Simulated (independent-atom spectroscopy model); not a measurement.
Simulated microprobe data: single-scattering Monte Carlo (8000 tracks, Dirac elastic cross sections, Joy-Luo stopping), k-ratios against notional pure-element standards, absorption on the way out, no fluorescence or Coster-Kronig feeding. H to Be give no line.

Task: At 15 keV and take-off angle 52.5° a compound of density 6.274 g/cm³ gives the k-ratios Rb Lα 0.191, Te Lα 0.283, Au Mα 0.402. It holds only these elements. What is its simplest formula?

Result: The composition follows by iterating the matrix correction: RbTeAu, with mass fractions Rb 20.8 %, Te 31.1 %, Au 48.1 %. The matrix corrections, mass fraction over k-ratio, are Rb 1.09, Te 1.10, Au 1.20; the escaping fractions of the generated X-rays are Rb 0.68, Te 0.84, Au 0.70.

Run: 0.62 s of CPU time on 1 thread of Intel(R) Xeon(R) Processor @ 2.60GHz (shared host), peak memory 0.87 GiB. The time includes the standards where they had not yet been cached.
